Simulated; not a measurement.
YRhO₃: field gradients at two levels of theory

Cell: a Materials Project structure (computed, not necessarily an observed phase), taken as it stands.

Space group Pnma (No. 62); a = 5.7587, b = 7.5805, c = 5.2268 Å.

| site | Wyckoff | site symmetry | x | y | z |
| --- | --- | --- | --- | --- | --- |
| Y | 4c | .m. | 0.4163 | 0.2500 | 0.0297 |
| Rh | 4a | -1 | 0.0000 | 0.0000 | 0.0000 |
| O9 | 8d | 1 | 0.1904 | 0.0613 | 0.3234 |
| O17 | 4c | .m. | 0.5515 | 0.2500 | 0.6322 |

One atom of each set is listed.

First run. Method: Kohn–Sham DFT, PBE, plane waves and PAW, scalar-relativistic, 420 eV cutoff, Γ-centred 4×3×5 k-points, Fermi–Dirac smearing 0.02 eV.

```csv
site,V_zz (10²¹ V/m²),η
Y,-8.31,0.47
Rh,-3.63,0.84
O9,10.96,0.35
O17,9.91,0.68
```

Second run. The same atoms and settings, except that the functional is r2SCAN and the cutoff is 500 eV.

Task: Given the first result, estimate the second.

Result: 

```csv
site,V_zz,η,change of V_zz
Y,-8.60,0.46,-0.29
Rh,-3.43,0.79,+0.20
O9,11.08,0.32,+0.12
O17,9.97,0.67,+0.06
```

The largest change of V_zz is on Y, from -8.31 to -8.60. The whole tensor moves most on Rh, by 0.68 along its most changed direction. In per cent, |V_zz| changes by +4 on Y, -5 on Rh, +1 on O (all sites that start above 0.5).

Without spin–orbit coupling (the program notes it for Rh and Y) the gradients can shift by some per cent, and by up to a factor of two, as the program warns. With these PAW files V_zz is typically within 2 to 3 % of all-electron values, but misses above 10 % occur on Rh.

Cost: of two timed runs behind this (inputs of 20 atoms), the shorter needed 20 s of wall time and the longer 43 s, on one thread of Intel Xeon 6975P-C (Granite Rapids). Launch command: `dft run input.yaml --threads 1 --pin off --max-ram 2560MiB --backend cpu --events-out ev --progress --plain --runs-dir out`. The hosts were shared with other jobs. The program was a development build.
